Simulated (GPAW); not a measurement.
A run of GPAW 26.7.0 is set up as follows.

run.py

```python
import json
import numpy as np
from ase import Atoms
from ase.constraints import FixSymmetry
from ase.filters import FrechetCellFilter
from ase.io import read, write
from ase.optimize import BFGS
from phonopy import Phonopy
from phonopy.structure.atoms import PhonopyAtoms
from gpaw import GPAW, PW

atoms = read('POSCAR')

calc = GPAW(mode=PW(600),
            xc='PBE',
            kpts={'size': (5, 5, 3), 'gamma': True},
            occupations={'name': 'fermi-dirac', 'width': 0.05},
            nbands=24,
            convergence={'density': 1e-06, 'eigenstates': 1e-09},
            maxiter=150,
            txt='gpaw.txt')
atoms.calc = calc
atoms.set_constraint(FixSymmetry(atoms))
BFGS(FrechetCellFilter(atoms), trajectory='relax.traj', logfile='-').run(fmax=0.005, steps=40)
atoms.set_constraint()
energy = atoms.get_potential_energy()
forces = atoms.get_forces()
stress = atoms.get_stress()
calc.write('gs.gpw')
write('result.traj', atoms)
print('Cell:', atoms.cell.cellpar().round(4))
print(atoms.get_scaled_positions().round(5))

def force_constants(scale):
    unit = PhonopyAtoms(symbols=atoms.get_chemical_symbols(), cell=atoms.cell[:] * scale**(1 / 3),
                        scaled_positions=atoms.get_scaled_positions())
    ph = Phonopy(unit, supercell_matrix=np.diag([1, 1, 1]), primitive_matrix=np.eye(3), symprec=1e-4)
    ph.generate_displacements(distance=0.01)
    forces = []
    for i, sc in enumerate(ph.supercells_with_displacements):
        a = Atoms(sc.symbols, cell=sc.cell, scaled_positions=sc.scaled_positions, pbc=True)
        c = GPAW(mode=PW(510),
                 xc='PBE',
                 kpts={'size': (5, 5, 3), 'gamma': True},
                 occupations={'name': 'fermi-dirac', 'width': 0.05},
                 nbands=24,
                 convergence={'density': 1e-06, 'eigenstates': 1e-09},
                 maxiter=150,
                 txt=f'disp-{scale:.3f}-{i:02d}.txt')
        a.calc = c
        f = a.get_forces()
        forces.append(f - f.mean(axis=0))
        print(f'displacement {i}: drift', f.mean(axis=0).round(5), flush=True)
    ph.forces = forces
    ph.produce_force_constants()
    ph.symmetrize_force_constants()
    return ph

qpoints = [[0.0, 0.0, 0.0]]
results = {}
for scale in [1.0]:
    ph = force_constants(scale)
    ph.run_qpoints(qpoints)
    nu = ph.qpoints.frequencies * 33.35641  # THz to cm^-1
    results[f'{scale:.3f}'] = nu.tolist()
    for qp, f in zip(qpoints, nu):
        print(scale, np.round(qp, 4), f.round(2))
json.dump(results, open('phonons.json', 'w'))
```

POSCAR

```
CdI2
1.0
    4.2440000000      0.0000000000      0.0000000000
   -2.1220000000      3.6754118137      0.0000000000
    0.0000000000      0.0000000000      6.8590000000
I Cd
2 1
Direct
    0.6666666667      0.3333333333      0.7508000000
    0.3333333333      0.6666666667      0.2492000000
    0.0000000000      0.0000000000      0.0000000000
```

Potentials or basis: GPAW PAW data sets (gpaw-data 1.2.1), pw.

Command:

```bash
$ OMP_NUM_THREADS=1 python run.py
```

Q: What does it give for the highest phonon frequency at Γ, LO-TO splitting left out?

A: 129 cm⁻¹.

Q: What does it give for the relaxed cell?

A: a = 4.332 Å, b = 4.332 Å, c = 7.735 Å, α = 90.00°, β = 90.00°, γ = 120.00°.

Q: Estimate the space group after relaxing (to 0.05 Å).

A: P-3m1 (No. 164).

Q: Predict the band gap on the k mesh.

A: 2.52 eV, indirect (least direct gap 2.54 eV).

Final structure:
```
I Cd
1.0
     4.33215    0.00000    0.00000
    -2.16607    3.75175    0.00000
     0.00000    0.00000    7.73454
I Cd
2 1
Direct
  0.66667 0.33333 0.77811
  0.33333 0.66667 0.22189
  0.00000 0.00000 0.00000
```

Caveat: the LO-TO splitting is left out; spin-orbit coupling is left out, which moves the levels of the heavy elements; an odd mesh through Γ misses points on the zone boundary, where band edges often lie.

The PBE phonon run behind this took 8.2 min of wall time on one thread of Arm Neoverse V1. The host was shared with other jobs.
